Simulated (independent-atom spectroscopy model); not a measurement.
## Photoelectron survey of ZnCr₂S₄

Material: ZnCr₂S₄, density 3.986 g/cm³ (from a cell in the Crystallography Open Database). Simulated survey. Each area is atoms × Dirac-Hartree-Slater cross section × dipole angular factor (unpolarised light) × TPP-2M mean free path, with flat transmission and tabulated elemental binding energies, so there are no chemical shifts. The TPP-2M gap parameter is set to 0, which shortens the paths if the solid is an insulator. Listed are full shells bound by more than 14 eV, with kinetic energy above 150 eV and area above 1 % of the strongest (a doublet is listed only if both partners pass the cuts on binding and kinetic energy, and then whole if its stronger partner passes 1 %); Auger lines and the 2s levels of N, O and F are left out, and shallow levels are bands in real solids.

Conditions: photon energy 1253.6 eV, 45° between source and analyser.

```
binding energy (eV)  assignment  relative intensity
               42.2       Cr 3p                23.0
               74.1       Cr 3s                 9.5
               88.6    Zn 3p3/2                16.8
               91.4    Zn 3p1/2                 8.7
              139.8       Zn 3s                 7.8
              162.5     S 2p3/2                44.9
              163.6     S 2p1/2                22.9
              230.9        S 2s                42.4
              574.1    Cr 2p3/2               100.0
              583.8    Cr 2p1/2                51.2
              696.0       Cr 2s                35.2
             1021.8    Zn 2p3/2                60.6
             1044.9    Zn 2p1/2                29.5
```

**Question.** How do the shares of the listed intensity compare with the atomic fractions?

**Answer.** Cr: 48.4 % of the intensity, 28.6 % of the atoms; Zn: 27.3 % of the intensity, 14.3 % of the atoms; S: 24.4 % of the intensity, 57.1 % of the atoms. Subshell cross sections and mean free paths differ from peak to peak.
